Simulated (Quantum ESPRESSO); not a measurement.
# LiHPd under changes of volume

One of the cells (10.054 Å³/atom); the others are scaled copies at fixed shape and fractional positions:

```
CELL_PARAMETERS angstrom
2.77947 0.00000 0.00000
0.00000 2.77947 0.00000
0.00000 0.00000 3.90432
ATOMIC_POSITIONS crystal
Pd 0.00000 0.00000 0.00000
Li 0.50000 0.50000 0.50000
H 0.50000 0.50000 0.00000
```

The cell comes from a database or a generator and needn't be the stable form of this composition.

| Property | Result |
| --- | --- |
| Program | Quantum ESPRESSO 7.5 |
| Functional | PBE |
| Potentials or basis | SSSP 1.3 efficiency PBE |
| Cutoff | 816 eV |
| Density cutoff | 6531 eV |
| k mesh | 10 × 10 × 7 |
| Occupations | fermi-dirac, width 0.05 eV |
| Spin | no spin polarisation |

```tsv
volume (Å³/atom)	energy over the lowest point (meV/atom)	pressure (GPa)
9.451	22.32	9.3
9.652	12.27	6.6
9.853	5.42	4.2
10.054	1.42	2.1
10.255	0.00	0.1
10.456	0.87	-1.6
10.657	?	?
```

Question: What does the run at 10.657 Å³/atom give?

Answer: Energy over the lowest point 3.80 meV/atom; pressure -3.2 GPa.

Worked out: A Birch-Murnaghan fit of order 3 (a polynomial in V^(-2/3)) to the other rows has its minimum at 10.28 Å³/atom with B0 = V·E''(V) = 93 GPa and B' = 4.6 at fixed shape and positions, which overstates the stiffness. It gives 3.81 meV/atom at 10.657 Å³/atom, against the run's 3.80, and -dE/dV = -3.1 GPa, against -3.2.

Energies are extrapolated to zero smearing.

Run times: 7 timed runs behind this (PBE single point; inputs of 3 atoms) needed 24 to 36 s of wall time each (median 26 s), on one thread of Arm Neoverse V1. Launch command: `OMP_NUM_THREADS=1 pw.x -in pw.in > pw.out`. The hosts were shared with other jobs, which can slow a run.
